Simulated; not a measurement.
## Strain and the gap of MgZn2O3 (P-3m1)

MgZn2O3 (P-3m1) from a database structure, relaxed with r2SCAN. The symmetry is P-3m1 (No. 164, trigonal); a = 3.006 Å, c = 7.343 Å in the conventional setting, 9.58 Å³ an atom. Around Mg lie 6 O at 2.10 Å; around Zn lie 6 O at 2.13–2.14 Å; around O lie 3 Mg at 2.10 Å and 3 Zn at 2.14 Å; around O lie 6 Zn at 2.13 Å.

The axes x, y and z are those of this cell:
```xyz
6
Lattice="3.0057 0.0000 0.0000 -1.5029 2.6030 0.0000 0.0000 0.0000 7.3429" Properties=species:S:1:pos:R:3 pbc="T T T"
Mg    0.0000    0.0000    0.0000
Zn    0.0000    1.7353    4.9072
Zn    1.5029    0.8677    2.4357
O     0.0000    1.7353    1.1849
O     1.5029    0.8677    6.1580
O     0.0000    0.0000    3.6715
```

Unstrained: With PBE the gap is 1.966 eV and direct, at Γ. The r2SCAN gap is direct at Γ: 2.622 eV. HSE06 gives a direct gap of 3.758 eV at Γ. Meshes: PBE 12×12×4, r2SCAN 12×12×4, HSE06 6×6×2. Strains are changes of length per length, and xy shears are angles. After each strain the atoms were relaxed again with r2SCAN within the symmetry that the strain leaves, so tilts or polar shifts that break it weren't tested; points keep the names that they have in the unstrained zone. No spin polarisation and no zero-point or thermal motion.

Changes of the least gap in eV (an overlap counts as a negative gap):

| strain | volume change (%) | space group | PBE | r2SCAN | HSE06 | energy rise, r2SCAN (meV/atom) |
| --- | --- | --- | --- | --- | --- | --- |
| xy shear, engineering strain (angle) -3.34 % | 0.0 | P-1 | -0.064 | -0.066 | -0.065 | 3.3 |
| uniaxial +0.66 % along x | +0.7 | C2/m | -0.044 | -0.047 | -0.052 | 0.4 |
| isotropic -0.98 % on every length | -2.9 | P-3m1 | +0.169 | +0.176 | +0.206 | 4.9 |

Xy shear, engineering strain (angle) -3.34 %. HSE06: the gap goes from 3.758 to 3.693 eV (-0.065 eV). Stress change with r2SCAN, compression positive: xx +0.04, yy +0.25, zz +0.09, xy +3.29, xz +0.84, yz -0.05 GPa.

Uniaxial +0.66 % along x, other directions held. HSE06: the gap goes from 3.758 to 3.706 eV (-0.052 eV). Stress change with r2SCAN, compression positive: xx -2.07, yy -0.79, zz -0.70, yz -0.17 GPa.

Isotropic -0.98 % on every length. HSE06: the gap goes from 3.758 to 3.964 eV (+0.206 eV). Stress change with r2SCAN, compression positive: xx +5.77, yy +5.77, zz +5.78 GPa. For HSE06, dE_g/d ln V = -7.0 eV over this step.

The meshes of the hybrids are coarse, so their gaps aren't converged to the digits shown.

Wall time of the runs with 6 atoms in the input: PBE single point (4 runs), 4 to 14 s each; r2SCAN single point (4 runs), 8.5 to 31 s each; HSE06 single point (4 runs), 54 to 84 s each. They ran on 4 threads of Arm Neoverse N1. Launch command: `dft run input.yaml --threads 4 --pin off --max-ram 4608MiB --backend cpu --events-out ev --progress --plain --runs-dir out`. Each time covers all that its run computed. The hosts were shared with other jobs. The program was a development build.
